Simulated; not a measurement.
## FeAgO2 (R-3m)

Computed with an electronic-structure code (plane waves, PAW): PBE+U, U_eff = 5.0 eV (Dudarev form) on Fe d, fully localised double counting, collinear spin, scalar-relativistic, 420 eV, PAW set soft_2, 7×7×7 mesh, Gaussian smearing of 0.05 eV.

```xyz
4
Lattice="1.5196 0.8773 6.1967 -1.5196 0.8773 6.1967 0.0000 -1.7546 6.1967" Properties=species:S:1:pos:R:3 pbc="T T T"
Fe    0.0000    0.0000    9.2950
Ag    0.0000    0.0000    0.0000
O     0.0000    0.0000    2.0672
O     0.0000    0.0000   16.5228
```

The structure is that of a cell as deposited in COD, unrelaxed.

Cell and atoms stay fixed. Atoms count from 1 in the text and from 0 in parts of the program's output.

Two runs on this cell converged from different starts. The ends of their outputs, energies left out (λ are the eigenvalues of a shell's occupation matrix):

Run A:

```
Magnetization: 5.0000 μB (26.0000 up, 21.0000 down)
Absolute magnetization: 5.0003 μB (∫|ρ↑−ρ↓|, with the PAW one-centre terms)
Per-site moments (μB) at R_I (Å): [(3.96438, 0.83951), (0.03711, 0.85272), (0.27906, 0.83951), (0.27906, 0.83951)]
Fermi energy:    12.382088 eV
--- Forces (eV/Å), atoms counted from 1 ---
  atom   1  Fe     0.00000000     0.00000000     0.00000000
  atom   2  Ag     0.00000000     0.00000000     0.00000000
  atom   3  O      0.00000000     0.00000000    -0.04943792
  atom   4  O      0.00000000     0.00000000     0.04943792
--- Stress (GPa, compression-positive) ---
        6.580957       0.000000       0.000000
        0.000000       6.580957       0.000000
        0.000000       0.000000       7.830844
  P = ⅓ Tr σ = 6.9976 GPa (69.976 kbar)
--- Löwdin populations: 4 sites ---
  site symbol       q [e]    m [muB]
     0     Fe     14.3543     4.1347
     1     Ag     18.4556     0.0558
     2      O      6.9828     0.3888
     3      O      6.9828     0.3888
--- Occupation matrices: 1 shell (run DFT+U table (all-electron-ortho-atomic); ε = 9.13e-4) ---
  Fe0 d_3D up     Tr n = 4.9810  λ = 0.994 0.994 0.997 0.998 0.998
  Fe0 d_3D dn     Tr n = 0.7985  λ = 0.057 0.074 0.074 0.297 0.297
```

Run B:

```
Magnetization: 1.0000 μB (24.0000 up, 23.0000 down)
Absolute magnetization: 1.6402 μB (∫|ρ↑−ρ↓|, with the PAW one-centre terms)
Per-site moments (μB) at R_I (Å): [(1.11353, 0.83951), (-0.01573, 0.85272), (-0.12009, 0.83951), (-0.12009, 0.83951)]
Fermi energy:    11.431873 eV
--- Forces (eV/Å), atoms counted from 1 ---
  atom   1  Fe     0.00000000     0.00000000     0.00000000
  atom   2  Ag     0.00000000     0.00000000     0.00000000
  atom   3  O      0.00000456    -0.00033475     1.42855391
  atom   4  O     -0.00000456     0.00033475    -1.42855391
--- Stress (GPa, compression-positive) ---
       -9.227689      -0.000001      -0.000019
        0.000016      -9.225829       0.001901
       -0.000020       0.001729      -4.591834
  P = ⅓ Tr σ = -7.6818 GPa (-76.818 kbar)
--- Löwdin populations: 4 sites ---
  site symbol       q [e]    m [muB]
     0     Fe     14.7979     1.2738
     1     Ag     18.4399    -0.0003
     2      O      6.7967    -0.1414
     3      O      6.7967    -0.1414
--- Occupation matrices: 1 shell (run DFT+U table (all-electron-ortho-atomic); ε = 2.00e-2, under-converged) ---
  Fe0 d_3D up     Tr n = 3.7402  λ = 0.377 0.377 0.995 0.995 0.996
  Fe0 d_3D dn     Tr n = 2.4841  λ = 0.043 0.225 0.225 0.996 0.996
```

**Question.** Which run lies higher in energy, by how much, and why?

**Answer.** Run B, by 213.2 meV/atom. Run B has 5 d electrons in filled orbitals, 1 of them unpaired, the low-spin filling (Hund's first rule gives 5 unpaired), a gap of 1.10 eV and a whole-number cell moment of 1 μB, as a collinear insulator must have; run A has 5 d electrons in filled orbitals, 5 of them unpaired, the high-spin filling, a gap of 1.13 eV and a whole-number cell moment of 5 μB, as a collinear insulator must have. Run B kept 2 symmetry operations, run A 12. Flag on run B: occupations loosely converged. The shells hold 6.22 electrons in run B and 5.78 in run A. With J = 0 the Hubbard energy is (U/2) Σ λ(1 − λ), a penalty on fractional natural occupations. The sums Σ λ(1 − λ) over the cell's shells are 0.63 for run A and 0.88 for run B, which at U/2 = 2.50 eV give 1.57 and 2.20 eV per cell. Of the difference of 0.85 eV per cell, the Hubbard term gives 0.64 eV and all other terms 0.22 eV, so most of it is the Hubbard term. The other terms are taken on each state's own density, so they aren't the result of a run without U.

With one Fe ion in the cell, Fe moments can't oppose each other.

In the lower state the fixed cell carries a pressure of 7.0 GPa (the cell is smaller than this level of theory would relax to); relaxing would change energies and could change the order of close states.

Run B started from: random orbitals: pairs of harmonics, lower spin (3+2 electrons), moments Fe1 1.00 μB, occupations held for 12 iterations. Run A started from: typed shells with each spin channel wholly full or empty (5+0 electrons), moments Fe1 5.00 μB, occupations held for 5 iterations. At this level the cell was started in 7 ways. Run A holds the lowest state found for this cell, which doesn't make it the ground state. Spin–orbit coupling is left out. The value of U was drawn from a range and not derived for this compound; another value can change gaps, moments and the order of states. The program marks an occupation table as loosely converged. A gap on the mesh alone may shrink between mesh points.

Timing: 11 timed runs behind this (inputs of 4 atoms) took 6.8 s to 3.5 min of wall time each (median 11 s), on 2 threads of Intel Xeon 6975P-C (Granite Rapids). Launch command: `dft run input.yaml --threads 2 --pin off --max-ram 3072MiB --backend cpu --events-out ev --progress --plain --runs-dir out`. The hosts were shared, and the program was a development build.
